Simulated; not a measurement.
BaAs2Rh2:

```
Ba Rh As
1.0
    -2.03061    2.03061    6.53015
     2.03061   -2.03061    6.53015
     2.03061    2.03061   -6.53015
Ba Rh As
1 2 2
Cartesian
  0.0000 0.0000 0.0000
  2.0306 0.0000 3.2651
  0.0000 2.0306 3.2651
  0.0000 0.0000 8.4270
  0.0000 0.0000 4.6333
```

The cell is a database's computed one.

* Program: an electronic-structure code
* Task: relaxation of cell and atoms
* Functional: LDA
* Potentials or basis: built-in PAW
* Cutoff: 420 eV (not typed: the program's choice for these potentials)
* k mesh: 9 × 9 × 9
* Occupations: fermi-dirac, width 0.05 eV
* Spin: no spin polarisation

At the start: volume 21.54 Å³/atom.

Q: How do energy, volume and symmetry change on relaxing?

A: It ends after 6 steps and the volume is 20.14 Å³/atom (-6.5 %); space group I4/mmm (No. 139, to 0.05 Å).

The path:
| step | energy change (eV) | largest force (eV/Å) | volume (Å³) |
| --- | --- | --- | --- |
| 1 | 0.0000 | 0.2023 | 107.71 |
| 2 | -0.0880 | 0.2793 | 97.39 |
| 3 | -0.1266 | 0.0234 | 101.22 |
| 4 | -0.1275 | 0.0001 | 100.75 |
| 5 | -0.1275 | 0.0007 | 100.72 |
| 6 | -0.1261 | 0.0011 | 100.72 |

Final structure:
```
Ba Rh As
1.0
    -1.99059    1.99059    6.35433
     1.99059   -1.99059    6.35433
     1.99059    1.99059   -6.35433
Ba Rh As
1 2 2
Direct
  0.00000 0.00000 0.00000
  0.25000 0.75000 0.50000
  0.75000 0.25000 0.50000
  0.64197 0.64197 0.00000
  0.35803 0.35803 0.00000
```

Caveat: the plane-wave basis is chosen anew once the cell has moved, so the energies of steps on either side of that aren't comparable; the PAW data sets come from PBE, with cores solved anew for the run's functional, which leaves a small shift of forces and pressure.

Cost: the LDA cell relaxation behind this (5 atoms in its input) took 61 s on 2 threads of Intel Xeon Platinum 8259CL (Skylake/Cascade Lake), with a peak memory of 0.66 GiB. The command was `dft run input.yaml --threads 2 --pin off --max-ram 5632MiB --backend cpu --events-out ev --progress --plain --runs-dir out`. The host was shared with other jobs. The program was a development build.
